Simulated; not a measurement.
RbScS$_{2}$: a sublattice moved along a line

All numbers below come from DFT PBE, scalar-relativistic, plane waves, PAW. Cutoff 420 eV, Γ-centred 9×9×9 k-points, Gaussian smearing of 0.05 eV. No spin polarisation. Energies are free energies at this smearing, counted from the undisturbed cell; pressure is positive in compression.

The undisturbed cell (as given, not relaxed at this level; it stands at 1.4 GPa):

```xyz
4
Lattice="1.9149 1.1056 7.5520 -1.9149 1.1056 7.5520 0.0000 -2.2112 7.5520" Properties=species:S:1:pos:R:3 pbc="T T T"
Rb    0.0000    0.0000    0.0000
Sc    0.0000    0.0000   11.3280
S     0.0000    0.0000    5.1681
S     0.0000    0.0000   17.4879
```

Every S atom is moved by x along the Cartesian unit vector (-0.733, -0.423, -0.533); the cell and all other atoms stay fixed.

```csv
x (Å),ΔE (meV/cell)
-0.3000,358.1
-0.1500,78.3
0.0000,0.0
0.2250,186.8
```

Problem. Predict the gap on the mesh (eV) at each point.

Solution.
| x (Å) | gap on the mesh (eV) |
| --- | --- |
| -0.3000 | 1.72 |
| -0.1500 | 1.76 |
| 0.0000 | 1.76 |
| 0.2250 | 1.75 |

Timing: 4 of the runs behind this (PBE single point; inputs of 4 atoms) needed 5.2 to 20 s of wall time each, on one thread (processor not recorded). The program was a development build.
